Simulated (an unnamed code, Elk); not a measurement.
## What spin–orbit coupling does to the bands of AgO

```
Ag O
1.0
     0.00000    2.40800    2.40800
     2.40800    0.00000    2.40800
     2.40800    2.40800    0.00000
Ag O
1 1
Direct
  0.00000 0.00000 0.00000
  0.75000 0.75000 0.75000
```

Atoms are numbered in the order listed.

The cell comes from COD entry 7109246, which wasn't checked; take it as a given geometry.

Levels of theory: DFT, PBE, all-electron APW+lo, Dirac cores, scalar-relativistic bands (Elk 11.2.3 with local patches); DFT, PBE, all-electron APW+lo, Dirac cores, scalar-relativistic bands with second-variational spin-orbit coupling (Elk 11.2.3 with local patches).

The runs use a Γ-centred 10×10×10 k mesh, Fermi–Dirac smearing of 0.0136 eV, R·Kmax = 8 on the mean sphere radius, lmax = 10, no spin polarisation; the unnamed code's LAPW agrees with Elk's plain run of this crystal in finding no gap (where the two part, Elk's levels and gaps are left out).

Levels between -8 and 5 eV, each run counted from its own valence-band top where it has a gap, else its Fermi level. Scalar levels are listed once for both spins; with the coupling every spinor state is counted. Levels near the edges of the range can cross them.

Task: At Γ (0.000, 0.000, 0.000) the scalar-relativistic levels are -6.04 (×3), -3.25 (×2), 0.30, 0.91 (×3). What are they with spin–orbit coupling?

Result: -6.14 (×4), -5.98 (×2), -3.29 (×4), 0.27 (×2), 0.84 (×4), 0.99 (×2).

Task: At L (0.000, 0.000, 0.500) the scalar-relativistic levels are -5.63 (×2), -5.31, -3.05 (×2), -2.83, -0.04 (×2). What are they with spin–orbit coupling?

Result: -5.77 (×2), -5.56 (×2), -5.33 (×2), -3.35 (×2), -2.99 (×2), -2.72 (×2), -0.14 (×2), 0.03 (×2).

Task: At X (-0.500, -0.500, 0.000) the scalar-relativistic levels are -6.28, -4.64 (×2), -3.43, -2.88, -1.86, -1.43 (×2). What are they with spin–orbit coupling?

Result: -6.32 (×2), -4.71 (×2), -4.65 (×2), -3.54 (×2), -2.86 (×2), -1.96 (×2), -1.44 (×2), -1.39 (×2).

Wall time with 2 atoms in the input: unnamed code, 26 s, on one thread (processor not recorded). Time covers all that its run computed. The unnamed code was a development build.
